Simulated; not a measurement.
Input for the program (plane-wave DFT), Ti$_{2}$H$_{2}$Pd:

```yaml
crystal:
  lattice:
    - [-1.429498, 1.429498, 6.266405]
    - [1.429498, -1.429498, 6.266405]
    - [1.429498, 1.429498, -6.266405]
  atoms:
    - { symbol: Ti, position: [0.659677, 0.659677, 0.0] }
    - { symbol: Ti, position: [0.340323, 0.340323, 0.0] }
    - { symbol: H, position: [0.186132, 0.186132, 0.0] }
    - { symbol: H, position: [0.813868, 0.813868, 0.0] }
    - { symbol: Pd, position: [0.0, 0.0, 0.0] }
basis:
  ecutwfc: 420
kpoints:
  mp_grid: { kspacing: 0.99 }
hamiltonian:
  xc: pbe
scf:
  occupations: { method: fermi_dirac, width: "0.005 Ry" }
  mixing: { ndim: 1 }
  max_iter: 78
output:
  forces: true
  stress: true
  eigenvalues: true
```

Command:

```bash
dft run input.yaml --threads 1 --pin off --max-ram 1331MiB --backend cpu --events-out ev --progress --plain --runs-dir out
```

From the log (HF is the Harris–Foulkes energy, dr2 the density residual in eV):

```text
basis.fft_grid_basis auto: the FFT boxes are laid along the combinations [[1, 0, 1], [0, 1, 1], [0, 0, 1]] of the cell's own vectors, 2.859, 2.859 and 6.584 Å long. The dense box has 20×20×45 points. Along the cell's own vectors, as sized, it would have 45×45×45, 5.06 times as many. Of the 16 symmetry operations that the crystal satisfies within crystal.symmetry.tolerance (time reversal apart …
Pseudopotential: Ti, paw, valence charge 12, recommended cutoff 420 eV (normal)
Pseudopotential: H, paw, valence charge 1, recommended cutoff 420 eV (normal)
Pseudopotential: Pd, paw, valence charge 18, recommended cutoff 420 eV (normal)
Crystal: 5 atoms, lattice volume = 51.221 Å³
Basis set: ecut = 420 eV, 985 PW (Γ), FFT grids on a1+a3, a2+a3, a3, exchange–correlation on 40×40×90 points (8 copies of the dense FFT grid, shifted against one another)
Bands: 27, of which v1, the nominal top of the filled ones, is band 22 counted from 1 (21 counted from 0)
Symmetry: 16 space group operations
Space group: I4/mmm (ITA 139), of the structure as read, at distance tolerance 3.7e-5 Å
k-points: 13 of 64
Initial density: superposition of atomic densities, corrected by the library's trained network
SCF iter   1: HF=-12006.340924 eV  Δρ=8.99e-3  dr2=3.36e-2
SCF iter   2: HF=-12006.337964 eV  Δρ=4.27e-3  dr2=7.89e-3
SCF iter   3: HF=-12006.337422 eV  Δρ=2.52e-3  dr2=3.09e-3
SCF iter   4: HF=-12006.337227 eV  Δρ=1.59e-3  dr2=1.38e-3
   ...
SCF iter  20: F=-12006.337038 eV  HF=-12006.337038 eV  Δρ=4.75e-6  dr2=2.32e-8
SCF iter  21: F=-12006.337038 eV  HF=-12006.337038 eV  Δρ=3.38e-6  dr2=1.20e-8
SCF iter  22: F=-12006.337038 eV  HF=-12006.337038 eV  Δρ=2.41e-6  dr2=6.21e-9
SCF 1 converged in 22 iterations: F = -12006.337038 eV  dr2 = 6.21e-9
SCF converged after 22 iterations
Free energy (F): -12006.337038 eV
E sigma→0 (E₀):  -12006.306922 eV
Entropy (-TS):   -0.060233 eV (-12.047 meV/atom)
Fermi energy:    15.502008 eV
--- Forces (eV/Å), atoms counted from 1 ---
  atom   1  Ti     0.00000000     0.00000000     0.06917732
  atom   2  Ti    -0.00000000    -0.00000000    -0.06917732
  atom   3  H     -0.00000000     0.00000000    -0.00438722
  atom   4  H      0.00000000     0.00000000     0.00438722
  atom   5  Pd    -0.00000000     0.00000000    -0.00000000
--- Stress (GPa, compression-positive) ---
       -0.572801       0.000000      -0.000000
        0.000000      -0.572801      -0.000000
        0.000000       0.000000      -1.029716
  P = ⅓ Tr σ = -0.7251 GPa (-7.251 kbar)
```

The inputs are trials, many of them unsound on purpose. Their numbers show the effect of the settings and aren't properties of the material.

Of two timed runs behind this (PBE single point; inputs of 5 atoms), the shorter needed 4.9 s of wall time and the longer 8.7 s, on one thread (processor not recorded). The program was a development build.
